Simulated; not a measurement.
# MnAu4 (I4/m): notebook

One crystal, MnAu4, is run at these levels: LDA, PBE; tasks: relaxation of cell and atoms, single point.

All numbers are computed with an electronic-structure code; they aren't measurements. Logs are shortened: lines on timing, memory, paths and dates and some standing lists are left out, and cuts for length are marked.

**1. The structure**

The structure is tetragonal, space group I4/m (No. 87). The conventional cell has a = 6.531 Å, b = 6.531 Å, c = 4.002 Å, α = 90.00°, β = 90.00°, γ = 90.00°. Around Au (site symmetry m) lie 9 Au at 2.85 to 2.98 Å and 3 Mn at 2.86 to 2.93 Å. Around Mn (site symmetry 4/m) lie 12 Au at 2.86 to 2.93 Å.

The cell is a database's computed one.

**2. Relaxation of cell and atoms, LDA, collinear spin, ferromagnetic start**

The input, input.yaml:

```yaml
crystal:
  lattice:
    - [-3.2652766479, 3.2652766479, 2.0010586799]
    - [3.2652766479, -3.2652766479, 2.0010586799]
    - [3.2652766479, 3.2652766479, -2.0010586799]
  atoms:
    - { symbol: Au, position: [0.601544965, 0.204611735, 0.8061567] }
    - { symbol: Au, position: [0.795388265, 0.601544965, 0.39693323] }
    - { symbol: Au, position: [0.204611735, 0.398455035, 0.60306677] }
    - { symbol: Au, position: [0.398455035, 0.795388265, 0.1938433] }
    - { symbol: Mn, position: [0.0, 0.0, 0.0], spin: 4.0 }
hamiltonian:
  xc: lda
  pseudopotentials: { kind: paw }
magnetization:
  spin_polarized: true
kpoints:
  mp_grid: { grid: [8, 8, 8] }
scf:
  occupations: { method: fermi_dirac, width: 0.05 }
output:
  forces: true
  stress: true
  write_density: true
  write_potential: true
  elf: true
  volumetric_format: npy
relax:
  f_tol: 0.01
  max_steps: 40
  cell: { stress_tol: 0.05 }
```

Potentials or basis: built-in PAW.

On the command line:

```sh
dft run input.yaml --threads 2 --pin off --max-ram 5632MiB --backend cpu --events-out ev --progress --plain --runs-dir out
```

Output:

```text
Warning: RAYON_NUM_THREADS=2 ignored (pool sized by the plan → 2); use --threads N
Engine: dft, x86_64-unknown-linux-gnu
Pseudopotentials: kind: paw
Pseudopotential: Au, paw, valence charge 19, recommended cutoff 420 eV (normal), Au.paw
Pseudopotential: Mn, paw, valence charge 15, recommended cutoff 420 eV (normal), Mn.paw
Functional definition: SPW92
  exchange = slater_x
  correlation = pw_c
Crystal: 5 atoms, lattice volume = 85.341 Å³
Basis set: ecut = 420 eV, 1671 PW (Γ)
Bands: 57, of which v1, the nominal top of the filled ones, is band 46 counted from 1 (45 counted from 0)
Symmetry: 8 space group operations
Space group: I4/m (ITA 87), of the structure as read, at distance tolerance 4.4e-5 Å
Magnetic group: BNS 87.75 (UNI 735), of the structure as read, at distance tolerance 4.4e-5 Å
k-points: 78 of 512
Non-local potential: Au, projectors of the file, l = 0: 3, l = 1: 2, l = 2: 2, l = 3: 1
Non-local potential: Mn, projectors of the file, l = 0: 3, l = 1: 2, l = 2: 3, l = 3: 1
PAW form: soft (Blöchl's): semilocal exchange-correlation on the pseudo side does not see the compensation charge
PAW frozen core: Au, regenerated for the run's functional, and the local potential with it (the file was generated under x = pbe(κ = 0.804, μ = 0.2195149727645171), c = pbe(β = 0.06672455060314922))
PAW frozen core: Mn, regenerated for the run's functional, and the local potential with it (the file was generated under x = pbe(κ = 0.804, μ = 0.2195149727645171), c = pbe(β = 0.06672455060314922))
PAW one-centre angular grid: Au, 590 points (default); XC on 64 Gauss nodes
PAW one-centre angular grid: Mn, 590 points (default); XC on 64 Gauss nodes
Initial density: superposition of atomic densities (chi_scale 0.1, normalization cell, long waves kept (reshape's long-wave potential 0.01 eV rms))
Starting moments: Σ|m| = 4 μB on 1 of 5 sites
Initial wavefunctions: pseudopotential atomic-orbital guess
Functional: x = slater, c = lda
SCF iter   1: F=—  HF=-55307.115777 eV  |F-HF|=—  |Δ(HF+E_count)|=         —  Δρ=1.15e-1 (↑9.63e-2 ↓1.15e-1)  dr2=6.04e1  dr2_m=1.06e-1  M=3.593 μB ∫|m|=3.743 μB  β_m=0.30  ethr=3.10e-3  ⟨swp⟩=5.6  Hψ=28555  notcnv=0  defer=46
Mixer restart at iter 1: flushing history
preconditioner: auto → Kerker (q_TF=auto, 2.758 Å⁻¹)  [metal: Δε(μ)=0.004 eV  Ē_g=8.543 eV  σ=0.050 eV  W_gap=0.02  n_scr=36 (ndim 8)  ℏωp=28.7 eV  f_vac=0.000  D(μ)=2.84/eV (n_scr^D=16)]
spin=Collinear: Kerker preconditioning applied to the charge; magnetization (m = ρ↑ − ρ↓) channel mixes plain (no charge-response kernel on spin).
SCF iter   2: F=—  HF=-55303.710729 eV  |F-HF|=—  |Δ(HF+E_count)|=    3.41e0  Δρ=5.23e-2 (↑4.26e-2 ↓5.23e-2)  dr2=1.64e1  dr2_m=2.40e-2  M=3.735 μB ∫|m|=3.950 μB  β_m=0.41  ethr=3.10e-3  ⟨swp⟩=3.1  Hψ=19255  notcnv=0  defer=440
SCF iter   3: F=—  HF=-55301.236956 eV  |F-HF|=—  |Δ(HF+E_count)|=    2.47e0  Δρ=1.62e-2 (↑1.62e-2 ↓1.62e-2)  dr2=2.53e0  dr2_m=1.77e-3  M=3.774 μB ∫|m|=4.035 μB  β_m=0.51  ethr=3.10e-3  ⟨swp⟩=3.0  Hψ=16157  notcnv=0  defer=447
SCF iter   4: F=—  HF=-55300.603300 eV  |F-HF|=—  |Δ(HF+E_count)|=   6.34e-1  Δρ=1.24e-2 (↑9.53e-3 ↓1.24e-2)  dr2=2.95e-1  dr2_m=7.51e-3  M=3.863 μB ∫|m|=4.143 μB  β_m=0.70  ethr=2.78e-3  ⟨swp⟩=2.1  Hψ=11680  notcnv=0  defer=451
SCF iter   5: F=—  HF=-55300.820309 eV  |F-HF|=—  |Δ(HF+E_count)|=         —  Δρ=1.45e-2 (↑3.74e-3 ↓1.45e-2)  dr2=1.41e-1  dr2_m=5.86e-2  M=4.059 μB ∫|m|=4.336 μB  β_m=0.70  ethr=3.24e-4  ⟨swp⟩=2.2  Hψ=15776  notcnv=0  defer=457
Mixer restart at iter 5: flushing history
SCF iter   6: F=—  HF=-55300.862901 eV  |F-HF|=—  |Δ(HF+E_count)|=   4.26e-2  Δρ=6.56e-3 (↑6.56e-3 ↓5.47e-3)  dr2=8.48e-3  dr2_m=2.57e-2  M=4.091 μB ∫|m|=4.368 μB  β_m=0.85  ethr=1.55e-4  ⟨swp⟩=2.3  Hψ=14858  notcnv=0  defer=457
SCF iter   7: F=—  HF=-55300.857940 eV  |F-HF|=—  |Δ(HF+E_count)|=   4.96e-3  Δρ=3.21e-3 (↑3.21e-3 ↓2.17e-3)  dr2=2.72e-2  dr2_m=2.75e-4  M=4.091 μB ∫|m|=4.366 μB  β_m=0.75  ethr=9.32e-6  ⟨swp⟩=2.0  Hψ=17605  notcnv=0  defer=458
SCF iter   8: F=—  HF=-55300.850884 eV  |F-HF|=—  |Δ(HF+E_count)|=   7.06e-3  Δρ=7.78e-4 (↑7.72e-4 ↓7.78e-4)  dr2=9.30e-4  dr2_m=1.28e-5  M=4.096 μB ∫|m|=4.372 μB  β_m=0.87  ethr=9.32e-6  ⟨swp⟩=2.0  Hψ=16708  notcnv=0  defer=458
SCF iter   9: F=—  HF=-55300.851865 eV  |F-HF|=—  |Δ(HF+E_count)|=   9.80e-4  Δρ=3.79e-4 (↑2.63e-4 ↓3.79e-4)  dr2=2.92e-4  dr2_m=4.38e-6  M=4.089 μB ∫|m|=4.366 μB  β_m=0.94  ethr=1.02e-6  ⟨swp⟩=2.0  Hψ=14750  notcnv=0  defer=458
SCF iter  10: F=—  HF=-55300.851911 eV  |F-HF|=—  |Δ(HF+E_count)|=   4.63e-5  Δρ=8.68e-5 (↑8.68e-5 ↓4.23e-5)  dr2=1.67e-5  dr2_m=4.99e-7  M=4.088 μB ∫|m|=4.365 μB  β_m=0.96  ethr=3.21e-7  ⟨swp⟩=1.9  Hψ=11345  notcnv=0  defer=461
[... 84 lines left out ...]
SCF iter   6: F=—  HF=-55301.068294 eV  |F-HF|=—  |Δ(HF+E_count)|=   9.99e-8  Δρ=2.97e-6 (↑1.26e-6 ↓2.97e-6)  dr2=2.44e-8  dr2_m=6.72e-10  M=3.927 μB ∫|m|=4.213 μB  β_m=0.90  ethr=1.13e-11  ⟨swp⟩=2.1  Hψ=15383  notcnv=0
SCF iter   7: F=—  HF=-55301.068294 eV  |F-HF|=—  |Δ(HF+E_count)|=   2.12e-8  Δρ=7.51e-7 (↑7.51e-7 ↓7.03e-7)  dr2=2.50e-9  dr2_m=9.99e-12  M=3.927 μB ∫|m|=4.213 μB  β_m=0.95  ethr=1.13e-11  ⟨swp⟩=2.0  Hψ=15382  notcnv=0
SCF iter   8: F=—  HF=-55301.068294 eV  |F-HF|=—  |Δ(HF+E_count)|=   1.86e-9  Δρ=3.77e-7 (↑3.77e-7 ↓2.01e-7)  dr2=2.82e-10  dr2_m=6.62e-12  M=3.927 μB ∫|m|=4.213 μB  β_m=0.98  ethr=2.74e-12  ⟨swp⟩=2.1  Hψ=13299  notcnv=0
SCF iter   9: F=—  HF=-55301.068294 eV  |F-HF|=—  |Δ(HF+E_count)|=  8.00e-11  Δρ=2.71e-8 (↑1.47e-8 ↓2.71e-8)  dr2=1.62e-12  dr2_m=3.56e-14  M=3.927 μB ∫|m|=4.213 μB  β_m=0.99  ethr=1.00e-12  ⟨swp⟩=2.0  Hψ=13075  notcnv=0
SCF iter  10: F=-55301.068294 eV  HF=-55301.068294 eV  |F-HF|=7.28e-12  |Δ(HF+E_count)|=  2.91e-11  Δρ=1.69e-8 (↑8.12e-9 ↓1.69e-8)  dr2=7.12e-13  dr2_m=1.55e-14  M=3.927 μB ∫|m|=4.213 μB  ethr=1.00e-12  ⟨swp⟩=3.4  Hψ=32462  notcnv=0
SCF 6 converged in 10 iterations: F = -55301.068294 eV  dr2 = 7.12e-13
relax step   6: F+E_penalty+E_count = -55301.06829359 eV  Δ(F+E_penalty+E_count) = +1.680e-3 eV  max|allowed force component| = 9.377e-4 eV/Å  Δτ_max = 0.0000 Å  P = +0.008 GPa  Ω = 79.371 Å³  stress off target by 3.27e-2 GPa  SCF on the basis re-selected at this cell (its energy is not comparable with the rows above)  (10 SCF iters)
basis re-selected at this cell: Δ(F+E_penalty+E_count) = +1.680e-3 eV, ΔP = +0.004 GPa vs the last step (what re-selecting the basis moved, of the pressure what is left beyond the Pulay correction that the steps carried, after the strain that the cell walked since its last selection, with what the two solves' SCF thresholds leave and, on support functions, any second-order correction that the steps lacked; it is no measure of the basis error at this ecutwfc). This SCF's stress stands 3.27e-2 GPa from its target on what of the cell is left free (relax.cell.stress_tol is 5.00e-2 GPa) and its largest allowed force component is 9.38e-4 eV/Å (relax.f_tol is 1.00e-2 eV/Å): within both
SCF converged after 10 iterations
Magnetization: 3.9269 μB (47.4635 up, 43.5365 down)
Absolute magnetization: 4.2174 μB (∫|ρ↑−ρ↓|, with the PAW one-centre terms)
Spin contamination: 0.2502 ħ² per cell (⟨S²⟩ above its minimum at these occupations)
Per-site moments (μB) at R_I (Å): [(0.034126589983068216, 1.14593038250365), (0.034126589983068216, 1.14593038250365), (0.03412658998306886, 1.14593038250365), (0.03412658998306821, 1.14593038250365), (3.7490063255027524, 1.1493908974133418)]
Free energy (F): -55301.068294 eV
Harris-Foulkes:  -55301.068294 eV  (|F-HF|=7.28e-12)
Internal energy: -55301.055680 eV  (E = F + TS)
E sigma→0 (E₀):  -55301.061987 eV
Entropy (-TS):   -0.012613 eV (-2.523 meV/atom)
Fermi energy:    20.496206 eV
--- Per-component energies (eV) ---
  E_band       = -1023.077394
  E_kinetic    = 2725.257712
  E_local      = -8467.954551  (includes V_loc(G=0)·N_el)
  E_nonlocal   = 574.356806
  E_hartree    = 3581.888919
  E_xc         = -1021.429685
  E_vxc        = -1247.568052  (∫ρ·V_xc dr)
  E_paw        = -38938.631273  (= ΣΔE_a)
  E_vpaw       = -1770.952474  (= ΣTr[D̂ρ^β])
  E_aug_tail   = 0.005320  (compensation charges beyond the density's cutoff)
  E_ewald      = -13757.023751
  E_core_change = 2.474824  (= ΣΔE_core)
  E_smearing   = -0.012613  (= −TS)
  E_closure    = -0.000000  (closes the sum)
  Σ components = -55301.068294   (vs F -55301.068294, Δ=0.00e0)
--- Forces (eV/Å), atoms counted from 1 ---
  atom   1  Au     0.00093770     0.00000478     0.00000000
  atom   2  Au     0.00000478    -0.00093770     0.00000000
  atom   3  Au    -0.00000478     0.00093770    -0.00000000
  atom   4  Au    -0.00093770    -0.00000478     0.00000000
  atom   5  Mn     0.00000000    -0.00000000     0.00000000
  max |Σ_I F_I| component: 6.94e-18 eV/Å
--- Stress (GPa, compression-positive) ---
        0.028027       0.000000       0.000000
       -0.000000       0.028027       0.000000
        0.000000       0.000000      -0.032738
  P = ⅓ Tr σ = 0.0078 GPa (0.078 kbar)
--- Band table (eV; the first three rows and the last of 156) ---
  k-point 0 ↑: bands = ["-85.4914", "-85.4755", "-85.4747", "-85.4747", "-59.8959", "-36.9048", "-36.8738", "-36.8470", "-36.8470", "-36.8442", "-36.8442", "-36.8202", "-36.7857", "-36.7551", "-36.7162", "-36.6999", "-36.6999", "-29.0139", "-29.0139", "-28.9790", "10.2419", "14.0340", "14.0340", "14.3663", "14.4622", "14.5872", "14.6410", "14.7261", "14.7261", "14.9712", "14.9712", "15.4346", "15.4452", "16.0632", "16.0632", "16.9702", "17.1563", "17.1563", "17.1905", "17.2051", "18.3001", "18.3500", "18.3785", "18.4585", "19.0280", "19.0280", "21.8160", "22.3430", "22.3430", "23.1119", "27.9561", "28.1883", "28.1883", "28.6886", "28.6886", "28.7646", "29.0570"]
[... 3 lines left out ...]
--- Relaxed structure (5 steps of the walk, 4 accepted, 1 SCFs on fresh bases) ---
  F+E_penalty+E_count = -55301.06829359 eV   max|allowed force component| = 9.377e-4 eV/Å   (the final SCF, on the basis selected at the relaxed cell)
  cell:  # Å, volume = 79.3713 Å³
    - [-3.1885318666993325, 3.1885318666993325, 1.9517389523262165]
    - [3.1885318666993325, -3.1885318666993325, 1.9517389523262165]
    - [3.1885318666993325, 3.1885318666993325, -1.9517389523262165]
  atoms:
    - { symbol: Au, position: [0.6016226748644014, 0.20517771884884317, 0.8068003937132444] }
    - { symbol: Au, position: [0.7948222811511569, 0.6016226748644014, 0.39644495601555824] }
    - { symbol: Au, position: [0.20517771884884306, 0.39837732513559876, 0.6035550439844418] }
    - { symbol: Au, position: [0.39837732513559876, 0.7948222811511569, 0.19319960628675562] }
    - { symbol: Mn, position: [1.3281596500349059e-20, -8.304352460497804e-36, 1.3281596500349056e-20] }
```

It took 40 s on 2 threads of AMD EPYC 9R45 (Zen 5), shared host; peak memory 0.89 GiB.

What came out:

| Property | Result |
| --- | --- |
| Free energy | -55301.0683 eV |
| Relaxed volume | 15.87 Å³/atom |
| Relaxed cell | a = 4.914 Å, b = 4.914 Å, c = 4.914 Å, α = 99.08°, β = 99.08°, γ = 133.19° |
| Space group after relaxing (to 0.05 Å) | I4/m (No. 87) |
| Energy gained by relaxing | 43.3 meV/atom |
| Ionic steps | 5 |
| Pressure after relaxing | 0.0 GPa |
| Band gap on the k mesh | none (metal or under the smearing width) |
| Net moment | 3.93 μB per cell |
| Absolute moment | 4.22 μB per cell |
| Site moments | Au +0.03; Mn +3.75 μB |

The path:
```tsv
step	energy change (eV)	largest force (eV/Å)	volume (Å³)
1	0.0000	0.0572	85.34
2	-0.2105	0.0256	80.39
3	-0.2178	0.0033	79.18
4	-0.2181	0.0009	79.37
5	-0.2164	0.0009	79.37
```

Final structure:
```xyz
5
Lattice="-3.1885 3.1885 1.9517 3.1885 -3.1885 1.9517 3.1885 3.1885 -1.9517" Properties=species:S:1:pos:R:3 pbc="T T T"
Au    1.3084    3.8366    0.0000
Au    0.6481    1.8801    1.9517
Au    2.5405    1.3084    0.0000
Au    1.8801   -0.6481    1.9517
Mn    0.0000    0.0000    0.0000
```

Levels at points of the mesh, in eV from the Fermi level:
Spin up:
| k point | band 44 | band 45 | band 46 | band 47 | band 48 | band 49 | band 50 | band 51 |
| --- | --- | --- | --- | --- | --- | --- | --- | --- |
| (0.00, 0.00, 0.00) | -2.04 | -1.47 | -1.47 | 1.32 | 1.85 | 1.85 | 2.62 | 7.46 |
| (0.00, 0.00, -0.50) | -1.61 | -1.48 | -1.41 | -1.23 | 0.61 | 3.33 | 3.42 | 6.00 |
| (0.00, -0.50, 0.00) | -1.69 | -1.63 | -1.50 | -1.28 | -1.17 | 1.71 | 1.74 | 3.60 |
| (-0.50, -0.50, -0.50) | -1.78 | -1.58 | -1.29 | -1.29 | -1.28 | -1.21 | 1.20 | 7.00 |
Spin down:
```csv
k point,band 40,band 41,band 42,band 43,band 44,band 45,band 46,band 47,band 48,band 49
"(0.00, 0.00, 0.00)",-2.17,-2.09,-1.80,0.35,0.93,1.17,1.17,1.97,1.97,3.19
"(0.00, 0.00, -0.50)",-2.57,-2.38,-2.18,0.54,0.79,0.84,0.89,1.36,1.48,3.52
"(0.00, -0.50, 0.00)",-2.50,-2.42,-1.63,-1.13,-0.93,0.83,1.01,1.22,1.53,1.84
"(-0.50, -0.50, -0.50)",-2.23,-2.23,-2.18,-1.74,-1.74,1.36,1.38,1.39,1.39,1.51
```

Caveat: the plane-wave basis is chosen anew once the cell has moved, so the energies of steps on either side of that aren't comparable; the PAW data sets come from PBE, with cores solved anew for the run's functional, which leaves a small shift of forces and pressure.

**3. Single point, PBE, collinear spin, ferromagnetic start**

input.yaml: that of step 2 with these lines changed.

```diff
@@ -12,3 +12,3 @@
 hamiltonian:
-  xc: lda
+  xc: pbe
   pseudopotentials: { kind: paw }
@@ -19,3 +19,3 @@
 scf:
-  occupations: { method: fermi_dirac, width: 0.05 }
+  occupations: { method: gaussian, width: 0.013 }
 output:
@@ -23,9 +23,2 @@
   stress: true
-  write_density: true
-  write_potential: true
-  elf: true
-  volumetric_format: npy
-relax:
-  f_tol: 0.01
-  max_steps: 40
-  cell: { stress_tol: 0.05 }
+  eigenvalues: true
```

Potentials or basis: built-in PAW.

On the command line:

```sh
dft run input.yaml --threads 2 --pin off --max-ram 5632MiB --backend cpu --events-out ev --progress --plain --runs-dir out
```

Run time: 20 s. Hardware: 2 threads of Intel Xeon 6975P-C (Granite Rapids), shared host; peak memory 0.8 GiB.

It converged, with:

| Item | Value |
| --- | --- |
| Free energy | -56496.5416 eV |
| Pressure | 2.0 GPa |
| Largest force | 0.032 eV/Å |
| Band gap on the k mesh | none (metal or under the smearing width) |
| Net moment | 4.18 μB per cell |
| Absolute moment | 4.53 μB per cell |
| Site moments | Au +0.03; Mn +4.03 μB |

Forces on the atoms (eV/Å):
```
Au   0.031  0.003  0.000
Au   0.003 -0.031  0.000
Au  -0.003  0.031  0.000
Au  -0.031 -0.003  0.000
Mn   0.000  0.000  0.000
```

Levels at points of the mesh, in eV from the Fermi level:
Spin up:
| k point | band 45 | band 46 | band 47 | band 48 | band 49 | band 50 | band 51 | band 52 |
| --- | --- | --- | --- | --- | --- | --- | --- | --- |
| (0.00, 0.00, 0.00) | -1.76 | -1.76 | 1.10 | 1.67 | 1.67 | 2.36 | 7.14 | 7.24 |
| (0.00, 0.00, -0.50) | -1.76 | -1.69 | -1.51 | 0.77 | 3.14 | 3.19 | 5.46 | 5.69 |
| (0.00, -0.50, 0.00) | -1.78 | -1.70 | -1.45 | -1.01 | 1.46 | 1.55 | 3.17 | 5.36 |
| (-0.50, -0.50, -0.50) | -1.79 | -1.57 | -1.57 | -1.57 | -1.49 | 1.31 | 6.34 | 9.49 |
Spin down:
| k point | band 40 | band 41 | band 42 | band 43 | band 44 | band 45 | band 46 | band 47 |
| --- | --- | --- | --- | --- | --- | --- | --- | --- |
| (0.00, 0.00, 0.00) | -2.16 | -2.08 | -1.54 | 0.56 | 1.14 | 1.27 | 1.27 | 1.78 |
| (0.00, 0.00, -0.50) | -2.52 | -2.32 | -2.16 | 0.70 | 0.92 | 0.95 | 1.06 | 1.49 |
| (0.00, -0.50, 0.00) | -2.46 | -2.37 | -1.66 | -0.90 | -0.76 | 0.97 | 1.14 | 1.34 |
| (-0.50, -0.50, -0.50) | -2.20 | -2.20 | -2.05 | -1.75 | -1.75 | 1.46 | 1.47 | 1.47 |

The run has no spin-orbit coupling, so splittings on Au are missing.

**4. Single point, PBE, collinear spin, ferromagnetic start**

input.yaml: that of step 3 with these lines changed.

```diff
@@ -19,3 +19,3 @@
 scf:
-  occupations: { method: gaussian, width: 0.013 }
+  occupations: { method: gaussian, width: 0.014 }
 output:
```

On the command line:

```sh
dft run input.yaml --threads 2 --pin off --max-ram 5632MiB --backend cpu --events-out ev --progress --plain --runs-dir out
```

Wall time 21 s (2 threads of Intel Xeon 6975P-C (Granite Rapids), shared host); peak memory 0.8 GiB.

The run converged. Its results:

| Quantity | Value |
| --- | --- |
| Free energy | -56496.5416 eV |
| Pressure | 2.0 GPa |
| Largest force | 0.032 eV/Å |
| Band gap on the k mesh | none (metal or under the smearing width) |
| Net moment | 4.18 μB per cell |
| Absolute moment | 4.53 μB per cell |
| Site moments | Au +0.03; Mn +4.03 μB |

Forces on the atoms (eV/Å):
```
Au   0.031  0.003  0.000
Au   0.003 -0.031  0.000
Au  -0.003  0.031  0.000
Au  -0.031 -0.003  0.000
Mn   0.000  0.000  0.000
```

Levels at points of the mesh, in eV from the Fermi level:
Spin up:
| k point | band 45 | band 46 | band 47 | band 48 | band 49 | band 50 | band 51 | band 52 |
| --- | --- | --- | --- | --- | --- | --- | --- | --- |
| (0.00, 0.00, 0.00) | -1.76 | -1.76 | 1.10 | 1.67 | 1.67 | 2.36 | 7.14 | 7.24 |
| (0.00, 0.00, -0.50) | -1.76 | -1.69 | -1.51 | 0.77 | 3.14 | 3.19 | 5.46 | 5.69 |
| (0.00, -0.50, 0.00) | -1.78 | -1.70 | -1.45 | -1.01 | 1.46 | 1.55 | 3.17 | 5.36 |
| (-0.50, -0.50, -0.50) | -1.79 | -1.57 | -1.57 | -1.57 | -1.49 | 1.31 | 6.34 | 9.49 |
Spin down:
| k point | band 39 | band 40 | band 41 | band 42 | band 43 | band 44 | band 45 | band 46 | band 47 | band 48 |
| --- | --- | --- | --- | --- | --- | --- | --- | --- | --- | --- |
| (0.00, 0.00, 0.00) | -3.12 | -2.16 | -2.08 | -1.54 | 0.56 | 1.14 | 1.27 | 1.27 | 1.78 | 1.78 |
| (0.00, 0.00, -0.50) | -2.57 | -2.52 | -2.32 | -2.16 | 0.70 | 0.92 | 0.95 | 1.06 | 1.49 | 1.55 |
| (0.00, -0.50, 0.00) | -2.73 | -2.46 | -2.37 | -1.66 | -0.90 | -0.76 | 0.97 | 1.14 | 1.34 | 1.64 |
| (-0.50, -0.50, -0.50) | -2.34 | -2.20 | -2.20 | -2.05 | -1.75 | -1.75 | 1.46 | 1.47 | 1.47 | 1.49 |

The run has no spin-orbit coupling, so splittings on Au are missing.

**5. The runs side by side**

```csv
task,level,cell,smearing,gap on the mesh (eV),pressure (GPa),moment (μB),largest force (eV/Å)
relaxation of cell and atoms,LDA,relaxed,fermi-dirac 0.05 eV,none,0.0,3.93,-
single point,PBE,as given,gaussian 0.013 eV,none,2.0,4.18,0.03
single point,PBE,as given,gaussian 0.014 eV,none,2.0,4.18,0.03
```

Alike in all rows: potentials or basis built-in PAW; spin collinear, ferromagnetic start; k mesh 8 × 8 × 8; cutoff (eV) 420.

Caveats: the plane-wave basis is chosen anew once the cell has moved, so the energies of steps on either side of that aren't comparable (some runs); the PAW data sets come from PBE, with cores solved anew for the run's functional, which leaves a small shift of forces and pressure (some runs).

Total energies depend on the potentials used, so only differences within one code and one set of settings carry meaning.
